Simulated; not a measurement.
Band table of ZrSiTe

```xyz
6
Lattice="3.6974 0.0000 0.0000 0.0000 3.6974 0.0000 0.0000 0.0000 9.5080" Properties=species:S:1:pos:R:3 pbc="T T T"
Zr    1.8487    0.0000    6.8819
Zr    0.0000    1.8487    2.6261
Si    0.0000    0.0000    4.7540
Si    1.8487    1.8487    4.7540
Te    1.8487    0.0000    1.3302
Te    0.0000    1.8487    8.1778
```

Atoms are numbered in the order listed.

Structure: COD 2009556, as refined from experiment and not relaxed.

Spin–orbit coupling is left out, though it moves levels of the heavy atoms by tenths of an eV or more.

All numbers below come from DFT, PBE, all-electron LAPW, scalar-relativistic.

Numerical set-up: a Γ-centred 9×9×4 k mesh, Fermi–Dirac smearing of 0.08 eV, basis error target 1 meV/atom, no spin polarisation.

Path points, in fractions of the reciprocal vectors: Γ (0.000, 0.000, 0.000), X (0.000, 0.500, 0.000), M (0.500, 0.500, 0.000), Z (0.000, 0.000, 0.500), R (0.000, 0.500, 0.500), A (0.500, 0.500, 0.500). Levels in eV from the Fermi level; bands 51 to 75, counted from the lowest band of the run. The gap is zero.

```
# k(1/Å) point b51 b52 b53 b54 b55 b56 b57 b58 b59 b60 b61 b62 b63 b64 b65 b66 b67 b68 b69 b70 b71 b72 b73 b74 b75
0.000 Γ -12.67 -11.60 -10.71 -4.72 -4.23 -2.99 -2.52 -2.52 -1.77 -1.43 -1.43 -1.03 -1.00 -1.00 1.04 1.18 1.84 1.96 2.16 2.16 2.42 3.81 4.45 4.45 4.58
0.106 - -12.63 -11.57 -10.68 -4.68 -4.25 -3.38 -2.49 -2.41 -1.86 -1.53 -1.45 -1.05 -1.02 -0.91 1.21 1.26 1.58 1.98 1.98 2.44 2.46 3.64 4.43 4.70 4.75
0.212 - -12.52 -11.49 -10.58 -4.55 -4.36 -4.06 -2.47 -2.38 -2.18 -1.57 -1.51 -1.11 -1.08 -0.73 1.28 1.42 1.62 1.65 2.05 2.50 2.77 3.44 4.36 5.04 5.05
0.319 - -12.35 -11.38 -10.41 -4.92 -4.49 -4.36 -2.69 -2.60 -2.20 -1.60 -1.44 -1.19 -1.11 -0.61 1.07 1.28 1.56 2.15 2.17 2.48 2.91 3.31 4.24 5.06 5.11
0.425 - -12.13 -11.25 -10.18 -5.72 -4.81 -4.16 -3.21 -2.63 -1.95 -1.69 -1.34 -1.23 -1.16 -0.60 0.93 1.06 1.68 2.37 2.43 2.62 2.79 3.13 4.05 4.94 5.30
0.531 - -11.87 -11.12 -9.88 -6.51 -5.14 -4.27 -3.35 -2.54 -1.79 -1.63 -1.51 -1.29 -1.02 -0.71 0.78 0.92 1.88 2.43 2.56 2.63 2.95 3.05 3.82 4.63 5.39
0.637 - -11.60 -11.05 -9.50 -7.25 -5.39 -4.71 -3.04 -2.38 -1.85 -1.67 -1.50 -1.25 -1.16 -0.61 0.51 0.71 2.21 2.46 2.58 2.90 2.91 3.41 3.61 4.28 4.82
0.743 - -11.35 -11.05 -9.05 -7.92 -5.48 -5.12 -2.59 -2.19 -1.88 -1.79 -1.72 -1.58 -0.83 -0.31 0.10 0.40 2.54 2.65 2.80 2.95 3.01 3.67 3.70 3.93 4.20
0.850 X -11.16 -11.16 -8.53 -8.53 -5.39 -5.39 -2.13 -2.13 -1.91 -1.91 -1.86 -1.86 -0.36 -0.36 0.04 0.04 2.74 2.74 2.89 2.89 3.41 3.41 3.89 3.89 4.06
0.956 - -11.14 -11.14 -8.49 -8.49 -5.36 -5.36 -2.25 -2.25 -1.92 -1.92 -1.86 -1.86 -0.82 -0.82 0.42 0.42 2.62 2.62 2.88 2.88 3.29 3.29 4.00 4.00 4.43
1.062 - -11.10 -11.10 -8.38 -8.38 -5.27 -5.27 -2.56 -2.56 -1.94 -1.94 -1.91 -1.91 -1.48 -1.48 0.86 0.86 2.45 2.45 2.80 2.80 3.20 3.20 4.37 4.37 4.99
1.168 - -11.02 -11.02 -8.20 -8.20 -5.15 -5.15 -2.98 -2.98 -2.22 -2.22 -2.07 -2.07 -1.82 -1.82 1.22 1.22 2.37 2.37 2.74 2.74 3.24 3.24 4.76 4.76 5.29
1.275 - -10.94 -10.94 -7.95 -7.95 -5.01 -5.01 -3.46 -3.46 -2.83 -2.83 -2.26 -2.26 -1.78 -1.78 1.52 1.52 2.39 2.39 2.75 2.75 3.34 3.34 4.96 4.96 5.21
1.381 - -10.84 -10.84 -7.66 -7.66 -4.88 -4.88 -3.99 -3.99 -3.32 -3.32 -2.46 -2.46 -1.72 -1.72 1.82 1.82 2.51 2.51 2.79 2.79 3.49 3.49 4.66 4.66 5.36
1.487 - -10.76 -10.76 -7.33 -7.33 -4.82 -4.82 -4.53 -4.53 -3.61 -3.61 -2.63 -2.63 -1.67 -1.67 2.07 2.07 2.70 2.70 2.89 2.89 3.66 3.66 4.28 4.28 5.41
1.593 - -10.70 -10.70 -7.02 -7.02 -4.98 -4.98 -4.80 -4.80 -3.74 -3.74 -2.76 -2.76 -1.62 -1.62 2.18 2.18 2.94 2.94 3.12 3.12 3.87 3.87 3.93 3.93 4.97
1.699 M -10.68 -10.68 -6.88 -6.88 -5.17 -5.17 -4.81 -4.81 -3.77 -3.77 -2.80 -2.80 -1.61 -1.61 2.19 2.19 3.11 3.11 3.25 3.25 3.71 3.71 4.22 4.22 4.44
1.850 - -10.76 -10.69 -7.40 -6.81 -5.15 -4.82 -4.75 -4.55 -3.73 -3.72 -2.80 -2.64 -1.66 -1.59 2.14 2.16 2.68 2.87 3.15 3.22 3.32 3.73 4.24 4.44 4.88
2.000 - -10.98 -10.73 -8.22 -6.59 -5.05 -4.74 -4.57 -3.72 -3.56 -3.39 -2.79 -2.39 -1.62 -1.55 1.82 1.86 2.25 2.52 2.78 3.14 3.24 3.77 4.62 4.63 5.60
2.150 - -11.31 -10.83 -8.99 -6.22 -4.81 -4.47 -4.27 -3.90 -3.30 -2.61 -2.46 -2.04 -1.47 -1.32 1.29 1.51 1.63 2.61 3.00 3.00 3.25 3.81 4.20 4.55 6.23
2.300 - -11.69 -10.99 -9.62 -5.72 -4.38 -4.15 -4.14 -3.86 -2.97 -2.59 -2.31 -1.35 -0.88 -0.77 0.77 1.01 1.33 2.79 2.88 3.05 3.64 3.72 3.86 4.57 5.27
2.450 - -12.07 -11.20 -10.11 -5.09 -4.29 -4.14 -3.78 -3.37 -2.61 -2.35 -2.06 -1.18 -0.60 0.25 0.32 0.62 1.50 2.54 2.76 2.99 3.13 3.61 4.14 4.61 5.42
2.601 - -12.39 -11.40 -10.45 -4.40 -4.36 -4.31 -3.10 -2.84 -2.23 -1.94 -1.73 -1.04 -0.70 -0.44 0.81 0.97 1.98 2.19 2.31 2.45 2.81 3.42 4.48 4.93 5.34
2.751 - -12.59 -11.54 -10.65 -4.63 -4.26 -3.57 -2.60 -2.44 -1.92 -1.75 -1.20 -1.16 -0.99 -0.87 1.24 1.36 1.38 2.05 2.19 2.25 2.56 3.54 4.45 4.83 4.91
2.901 Γ -12.67 -11.60 -10.71 -4.72 -4.23 -2.99 -2.52 -2.52 -1.77 -1.43 -1.43 -1.03 -1.00 -1.00 1.04 1.18 1.84 1.96 2.16 2.16 2.42 3.81 4.45 4.45 4.58
2.942 - -12.66 -11.61 -10.70 -4.80 -4.13 -2.99 -2.52 -2.52 -1.77 -1.45 -1.45 -1.05 -0.98 -0.98 1.04 1.16 1.84 1.96 2.16 2.16 2.38 3.86 4.45 4.45 4.63
2.984 - -12.65 -11.64 -10.67 -4.96 -3.92 -2.99 -2.51 -2.51 -1.78 -1.50 -1.50 -1.11 -0.93 -0.93 1.06 1.13 1.84 1.96 2.13 2.13 2.27 3.98 4.47 4.47 4.75
3.025 - -12.64 -11.69 -10.63 -5.12 -3.67 -2.99 -2.50 -2.50 -1.78 -1.56 -1.56 -1.21 -0.86 -0.86 1.07 1.08 1.84 1.96 2.10 2.10 2.12 4.15 4.50 4.50 4.72
3.066 - -12.62 -11.75 -10.58 -5.26 -3.40 -2.99 -2.49 -2.49 -1.79 -1.63 -1.63 -1.36 -0.80 -0.80 1.06 1.09 1.84 1.95 1.95 2.07 2.07 4.35 4.54 4.54 4.61
3.107 - -12.60 -11.80 -10.53 -5.38 -3.12 -2.98 -2.47 -2.47 -1.80 -1.68 -1.68 -1.54 -0.74 -0.74 1.05 1.12 1.79 1.84 1.95 2.03 2.03 4.50 4.55 4.57 4.57
3.149 - -12.58 -11.84 -10.50 -5.47 -2.98 -2.84 -2.45 -2.45 -1.80 -1.76 -1.73 -1.73 -0.69 -0.69 1.08 1.13 1.64 1.84 1.95 2.00 2.00 4.42 4.60 4.60 4.72
3.190 - -12.57 -11.87 -10.47 -5.52 -2.98 -2.56 -2.44 -2.44 -2.01 -1.80 -1.76 -1.76 -0.66 -0.66 1.12 1.15 1.52 1.85 1.95 1.98 1.98 4.37 4.62 4.62 4.85
3.231 Z -12.56 -11.88 -10.46 -5.54 -2.98 -2.44 -2.44 -2.32 -2.24 -1.80 -1.77 -1.77 -0.65 -0.65 1.14 1.15 1.47 1.85 1.95 1.97 1.97 4.36 4.62 4.62 4.90
3.338 - -12.53 -11.85 -10.44 -5.49 -3.38 -2.45 -2.41 -2.37 -2.21 -2.03 -1.77 -1.52 -0.71 -0.66 1.22 1.24 1.37 1.58 2.01 2.15 2.22 4.34 4.45 4.61 5.00
3.444 - -12.43 -11.74 -10.37 -5.36 -4.08 -2.92 -2.65 -2.30 -2.01 -2.01 -1.77 -1.32 -0.86 -0.62 0.86 1.30 1.39 1.91 2.17 2.33 2.43 3.88 4.53 4.55 5.22
3.550 - -12.27 -11.58 -10.25 -5.22 -4.80 -3.53 -3.11 -2.13 -1.89 -1.84 -1.78 -1.16 -1.06 -0.49 0.49 1.09 1.64 2.33 2.39 2.49 2.52 3.49 4.43 4.48 5.57
3.656 - -12.07 -11.39 -10.08 -5.75 -4.78 -4.13 -3.64 -1.90 -1.81 -1.81 -1.69 -1.26 -1.01 -0.29 0.15 0.94 1.93 2.26 2.36 2.65 2.97 3.21 4.23 4.46 5.47
3.762 - -11.83 -11.20 -9.84 -6.51 -4.65 -4.48 -4.11 -1.89 -1.85 -1.68 -1.54 -1.38 -0.81 -0.18 -0.06 0.81 2.13 2.26 2.30 2.88 3.03 3.19 4.03 4.42 5.10
3.869 - -11.58 -11.08 -9.51 -7.25 -5.02 -4.68 -3.94 -2.15 -1.88 -1.71 -1.40 -1.14 -0.56 -0.48 0.13 0.56 2.03 2.54 2.58 2.92 2.99 3.30 3.98 4.21 4.59
3.975 - -11.34 -11.06 -9.08 -7.94 -5.21 -5.02 -3.49 -2.55 -1.90 -1.81 -1.25 -0.82 -0.74 -0.23 0.17 0.17 2.15 2.71 2.84 2.84 3.17 3.42 3.85 4.05 4.19
4.081 R -11.15 -11.15 -8.55 -8.55 -5.21 -5.21 -3.01 -3.01 -1.88 -1.88 -1.06 -1.06 -0.28 -0.28 0.03 0.03 2.40 2.40 2.98 2.98 3.50 3.50 3.62 3.62 4.51
4.187 - -11.14 -11.14 -8.51 -8.51 -5.18 -5.18 -3.04 -3.04 -1.93 -1.93 -1.16 -1.16 -0.64 -0.64 0.29 0.29 2.32 2.32 3.00 3.00 3.47 3.47 3.89 3.89 4.65
4.293 - -11.09 -11.09 -8.40 -8.40 -5.10 -5.10 -3.15 -3.15 -2.06 -2.06 -1.57 -1.57 -1.02 -1.02 0.50 0.50 2.39 2.39 2.98 2.98 3.42 3.42 4.30 4.30 5.10
4.400 - -11.02 -11.02 -8.22 -8.22 -4.99 -4.99 -3.32 -3.32 -2.26 -2.26 -2.16 -2.16 -1.30 -1.30 0.66 0.66 2.65 2.65 2.95 2.95 3.45 3.45 4.43 4.43 5.67
4.506 - -10.93 -10.93 -7.98 -7.98 -4.91 -4.91 -3.53 -3.53 -2.94 -2.94 -2.27 -2.27 -1.55 -1.55 0.86 0.86 2.78 2.78 3.09 3.09 3.59 3.59 4.33 4.33 5.70
4.612 - -10.84 -10.84 -7.67 -7.67 -4.90 -4.90 -3.79 -3.79 -3.53 -3.53 -2.33 -2.33 -1.71 -1.71 1.05 1.05 2.74 2.74 3.32 3.32 3.85 3.85 4.20 4.20 5.53
4.718 - -10.76 -10.76 -7.34 -7.34 -4.99 -4.99 -4.31 -4.31 -3.69 -3.69 -2.39 -2.39 -1.73 -1.73 1.11 1.11 2.83 2.83 3.49 3.49 3.97 3.97 4.29 4.29 5.32
4.825 - -10.70 -10.70 -7.03 -7.03 -5.15 -5.15 -4.72 -4.72 -3.72 -3.72 -2.46 -2.46 -1.66 -1.66 1.03 1.03 3.09 3.09 3.67 3.67 3.98 3.98 4.28 4.28 5.17
4.931 A -10.68 -10.68 -6.88 -6.88 -5.26 -5.26 -4.85 -4.85 -3.72 -3.72 -2.48 -2.48 -1.62 -1.62 0.97 0.97 3.25 3.25 3.91 3.91 3.99 3.99 4.01 4.01 5.14
5.081 - -10.75 -10.69 -7.40 -6.81 -5.38 -4.78 -4.65 -4.57 -3.75 -3.68 -2.48 -2.40 -1.79 -1.61 1.05 1.11 2.97 3.01 3.31 3.70 4.06 4.20 4.28 4.30 5.08
5.231 - -10.97 -10.74 -8.23 -6.58 -5.39 -4.59 -4.12 -3.86 -3.53 -3.46 -2.73 -2.18 -1.87 -1.55 1.09 1.33 2.47 2.67 2.91 3.90 3.91 4.03 4.40 4.62 4.81
5.381 - -11.29 -10.85 -8.99 -6.22 -5.16 -4.28 -3.74 -3.69 -3.30 -3.28 -2.39 -1.81 -1.70 -1.47 1.21 1.37 1.93 2.40 2.63 3.63 3.89 3.93 4.37 4.84 4.97
5.532 - -11.66 -11.06 -9.59 -5.72 -4.81 -3.86 -3.76 -3.50 -3.31 -2.98 -1.85 -1.49 -1.38 -0.98 1.30 1.34 1.58 2.20 2.48 3.18 3.36 3.97 4.13 5.08 5.51
5.682 - -12.01 -11.33 -10.01 -5.09 -4.86 -3.62 -3.36 -3.15 -2.99 -2.60 -1.67 -1.30 -1.25 -0.04 0.67 1.11 1.92 2.05 2.87 2.87 2.93 3.17 4.16 5.09 5.39
5.832 - -12.31 -11.61 -10.27 -5.20 -4.36 -3.04 -2.81 -2.77 -2.68 -2.23 -1.64 -1.30 -1.00 -0.04 0.65 1.16 1.69 1.97 2.24 2.46 2.98 3.35 4.73 4.80 4.99
5.982 - -12.50 -11.81 -10.42 -5.45 -3.57 -2.60 -2.46 -2.37 -2.27 -2.13 -1.70 -1.45 -0.78 -0.56 1.09 1.35 1.48 1.56 1.95 2.08 2.53 4.10 4.55 4.66 5.08
6.132 Z -12.56 -11.88 -10.46 -5.54 -2.98 -2.44 -2.44 -2.32 -2.24 -1.80 -1.77 -1.77 -0.65 -0.65 1.14 1.15 1.47 1.85 1.95 1.97 1.97 4.36 4.62 4.62 4.90
6.246 - -12.53 -11.84 -10.45 -5.47 -3.38 -2.64 -2.41 -2.26 -2.20 -1.95 -1.76 -1.52 -0.72 -0.66 1.17 1.28 1.40 1.58 2.01 2.15 2.23 4.33 4.46 4.60 4.95
6.360 - -12.45 -11.71 -10.40 -5.30 -4.08 -3.15 -2.56 -2.31 -2.14 -1.77 -1.74 -1.35 -0.88 -0.62 0.92 1.30 1.43 1.91 2.13 2.31 2.49 3.86 4.52 4.58 5.14
6.474 - -12.30 -11.52 -10.30 -5.12 -4.79 -3.72 -3.03 -2.15 -2.14 -1.73 -1.56 -1.26 -1.09 -0.48 0.68 1.08 1.72 2.21 2.27 2.51 2.67 3.45 4.37 4.60 5.48
6.588 - -12.10 -11.32 -10.13 -5.73 -4.82 -4.09 -3.54 -2.18 -1.93 -1.75 -1.43 -1.30 -1.15 -0.43 0.60 0.93 1.98 2.17 2.35 2.74 2.85 3.14 4.14 4.67 5.45
6.702 - -11.86 -11.15 -9.87 -6.51 -5.07 -4.22 -3.71 -2.20 -1.81 -1.65 -1.48 -1.46 -0.95 -0.58 0.67 0.79 2.05 2.33 2.38 2.81 2.95 3.07 3.86 4.61 5.22
6.816 - -11.60 -11.05 -9.51 -7.25 -5.35 -4.69 -3.25 -2.18 -1.86 -1.68 -1.63 -1.24 -1.02 -0.60 0.52 0.64 2.26 2.36 2.58 2.93 2.95 3.37 3.64 4.29 4.76
6.930 - -11.35 -11.05 -9.06 -7.92 -5.48 -5.11 -2.67 -2.12 -1.88 -1.81 -1.79 -1.48 -0.82 -0.30 0.11 0.39 2.52 2.66 2.81 2.94 3.02 3.68 3.69 3.93 4.19
7.044 X -11.16 -11.16 -8.53 -8.53 -5.39 -5.39 -2.13 -2.13 -1.91 -1.91 -1.86 -1.86 -0.36 -0.36 0.04 0.04 2.74 2.74 2.89 2.89 3.41 3.41 3.89 3.89 4.06
```

Time and hardware: the run behind this (6 atoms in its input) took 46 s (wall time) on 2 threads (processor not recorded). The program was a development build.
